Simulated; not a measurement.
A 5-atom cell of PbHfO3 (Pm-3m) from a materials database was relaxed with 3 functionals in a PAW code, cell and atoms free, the symmetry of the start kept (meshes: PBE 6×6×6, r2SCAN 6×6×6, PBEsol 6×6×6). (Simulation; spin polarisation is off.)

The PBE result:
```
Hf Pb O
1.0
     4.16561    0.00000    0.00000
     0.00000    4.16561    0.00000
     0.00000    0.00000    4.16561
Hf Pb O
1 1 3
Cartesian
  2.0828 2.0828 2.0828
  0.0000 0.0000 0.0000
  0.0000 2.0828 2.0828
  2.0828 0.0000 2.0828
  2.0828 2.0828 0.0000
```

It is cubic, Pm-3m (No. 221); a = 4.166 Å in the conventional setting, 14.46 Å³ an atom. Around Hf lie 6 O at 2.08 Å; around Pb lie 12 O at 2.95 Å; around O lie 2 Hf at 2.08 Å and 4 Pb at 2.95 Å.

**Question.** Order the functionals by the relaxed volume, smallest first.
A. r2SCAN
B. PBE
C. PBEsol

**Answer.** C (13.98 Å³/atom), A (14.11 Å³/atom), B (14.46 Å³/atom).

**Question.** How does the cell change with r2SCAN?

**Answer.** a = 4.132 Å; the volume differs by -2.4 % from PBE's. Hf is surrounded by 6 O at 2.07 Å; Pb is surrounded by 12 O at 2.92 Å; O is surrounded by 2 Hf at 2.07 Å and 4 Pb at 2.92 Å.

**Question.** What lattice does PBEsol give?

**Answer.** a = 4.119 Å; the volume differs by -3.3 % from PBE's. Hf has 6 O at 2.06 Å; Pb has 12 O at 2.91 Å; O has 2 Hf at 2.06 Å and 4 Pb at 2.91 Å.

**Question.** Held at the r2SCAN cell, what mean stress does PBE find, and does its sign point to its own minimum?

**Answer.** Yes. PBE +4.20 GPa, and its relaxed volume is +2.5 % from r2SCAN's. Compression counts positive, so a positive stress asks for a larger cell.

Wall times with 5 atoms in the input: PBE band structure, 2 s; PBE relaxation, 4.1 s; PBEsol relaxation, 6.5 s; r2SCAN relaxation, 10 s. They ran on 4 threads of Arm Neoverse V1. Launch command: `dft run input.yaml --threads 4 --pin off --max-ram 6451MiB --backend cpu --events-out ev --progress --plain --runs-dir out`. The times give a sense of scale, and aren't a controlled comparison. The hosts were shared with other jobs. The program was a development build.
